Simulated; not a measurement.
Where the states of ThGe₂Pd₂ lie

```cif
data_structure
_symmetry_space_group_name_H-M 'I4/mmm'
_symmetry_Int_Tables_number 139
_cell_length_a 4.2950
_cell_length_b 4.2950
_cell_length_c 10.1040
_cell_angle_alpha 90.000
_cell_angle_beta 90.000
_cell_angle_gamma 90.000
_cell_volume 186.39
loop_
_atom_site_label
_atom_site_type_symbol
_atom_site_symmetry_multiplicity
_atom_site_Wyckoff_symbol
_atom_site_fract_x
_atom_site_fract_y
_atom_site_fract_z
_atom_site_occupancy
Th1 Th 2 a 0.00000 0.00000 0.00000 1
Ge1 Ge 4 e 0.00000 0.00000 0.37500 1
Pd1 Pd 4 d 0.00000 0.50000 0.25000 1
```

The runs use the primitive cell with vectors (-2.147, 2.147, 5.052), (2.147, -2.147, 5.052), (2.147, 2.147, -5.052) Å, to which the k mesh refers.

The geometry is COD entry 1539345, unchecked; take it as a test cell. Its inner coordinates are ideal values, not refined ones.

Spin polarisation is left out, and whether a magnetic state lies lower isn't shown here.

Spin–orbit coupling is left out, though it moves levels of the heavy atoms by tenths of an eV or more.

Computed with an electronic-structure code, DFT, PBE, all-electron LAPW, scalar-relativistic.

The runs use a Γ-centred 8×8×10 k mesh, Fermi–Dirac smearing of 0.03 eV, basis error target 0.5 meV/atom, no spin polarisation; this mesh doesn't keep the crystal's whole symmetry, which leaves small spurious terms.

States per eV and cell, averaged over 0.4 eV, from -9.8 to 4.0 eV, with energies (bin centres) from the Fermi level; empty bins are left out. The partial columns, the largest 4 alone, are projections on Löwdin-orthogonalised atomic shells (those that the program's projection atoms carry: the occupied ones and, for some elements, an empty d or f shell; other empty shells have no column), summed over atoms of an element. Weights on diffuse s and p shells depend on that basis and aren't pure angular character.

| E (eV) | total | Pd 4d | Th 5f | Ge 4p | Th 6d |
| --- | --- | --- | --- | --- | --- |
| -9.7 | 1.07 | 0.11 | 0.01 | 0.05 | 0.06 |
| -9.3 | 0.19 | 0.02 | 0.00 | 0.05 | 0.01 |
| -8.9 | 1.26 | 0.17 | 0.00 | 0.23 | 0.14 |
| -8.5 | 2.72 | 0.53 | 0.02 | 0.34 | 0.27 |
| -8.1 | 0.84 | 0.18 | 0.02 | 0.09 | 0.04 |
| -6.1 | 0.07 | 0.03 | 0.00 | 0.03 | 0.01 |
| -5.7 | 1.77 | 0.77 | 0.01 | 0.71 | 0.13 |
| -5.3 | 3.95 | 1.75 | 0.03 | 1.54 | 0.25 |
| -4.9 | 4.74 | 2.94 | 0.04 | 1.30 | 0.28 |
| -4.5 | 5.02 | 3.47 | 0.03 | 1.08 | 0.32 |
| -4.1 | 9.32 | 6.91 | 0.08 | 1.52 | 0.53 |
| -3.7 | 7.61 | 5.85 | 0.07 | 1.06 | 0.36 |
| -3.3 | 8.51 | 7.09 | 0.08 | 0.75 | 0.37 |
| -2.9 | 8.99 | 7.70 | 0.10 | 0.68 | 0.26 |
| -2.5 | 3.54 | 2.46 | 0.05 | 0.63 | 0.16 |
| -2.1 | 1.42 | 0.69 | 0.04 | 0.37 | 0.16 |
| -1.7 | 2.65 | 0.84 | 0.07 | 0.88 | 0.55 |
| -1.3 | 1.94 | 0.60 | 0.08 | 0.69 | 0.36 |
| -0.9 | 4.23 | 1.53 | 0.15 | 1.28 | 1.00 |
| -0.5 | 4.42 | 1.66 | 0.21 | 1.24 | 1.06 |
| -0.1 | 2.48 | 0.64 | 0.30 | 0.65 | 0.66 |
| 0.3 | 2.09 | 0.40 | 0.42 | 0.51 | 0.57 |
| 0.7 | 1.49 | 0.23 | 0.46 | 0.35 | 0.36 |
| 1.1 | 2.42 | 0.23 | 1.14 | 0.29 | 0.59 |
| 1.5 | 6.51 | 0.33 | 4.28 | 0.41 | 1.02 |
| 1.9 | 13.42 | 0.27 | 11.90 | 0.28 | 0.59 |
| 2.3 | 12.88 | 0.26 | 10.64 | 0.23 | 1.48 |
| 2.7 | 3.44 | 0.20 | 1.38 | 0.19 | 1.04 |
| 3.1 | 3.46 | 0.22 | 0.87 | 0.37 | 1.25 |
| 3.5 | 3.70 | 0.20 | 0.72 | 0.64 | 1.53 |
| 3.9 | 4.61 | 0.23 | 0.53 | 1.00 | 2.01 |

(1) Where is the centre of the filled Pd 4d states between -14 eV and the top of the filled states?

Results:

(1) -3.55 eV from the Fermi level.

Timing: the run behind this (5 atoms in its input) needed 5.6 min (wall time) on 2 threads (processor not recorded). The program was a development build.
